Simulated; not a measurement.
MnPt3:

```
Pt Mn
1.0
     3.90000    0.00000    0.00000
     0.00000    3.90000    0.00000
     0.00000    0.00000    3.90000
Pt Mn
3 1
Cartesian
  1.9500 1.9500 0.0000
  1.9500 0.0000 1.9500
  0.0000 1.9500 1.9500
  0.0000 0.0000 0.0000
```

Program: an electronic-structure code. Alike in all runs: task single point; level PBEsol; potentials or basis built-in PAW; spin collinear, ferromagnetic start; cell as given; k mesh 6 × 6 × 6; cutoff (eV) 420; smearing fermi-dirac 0.05 eV.

Problem. Order these runs on this cell by their pressure, lowest first.
A. fixed moment (μB) 1.0
B. fixed moment (μB) 3.0
C. fixed moment (μB) 8.0
D. fixed moment (μB) 6.0
E. fixed moment (μB) 2.0

Solution. A (-11.3 GPa), E (-8.2 GPa), B (-4.8 GPa), D (0.0 GPa), C (10.8 GPa).

Caveats: the total moment is fixed, so each spin has its own Fermi level; the PAW data sets come from PBE, with cores solved anew for the run's functional, which leaves a small shift of forces and pressure; the thresholds are loose for stress.

Cost: 5 timed runs behind this (PBEsol single point; inputs of 4 atoms) took 8.2 to 15 s of wall time each (median 9.2 s), on 2 threads of Intel Xeon at 2.5 GHz (Skylake/Cascade Lake). The hosts were shared, and the program was a development build.
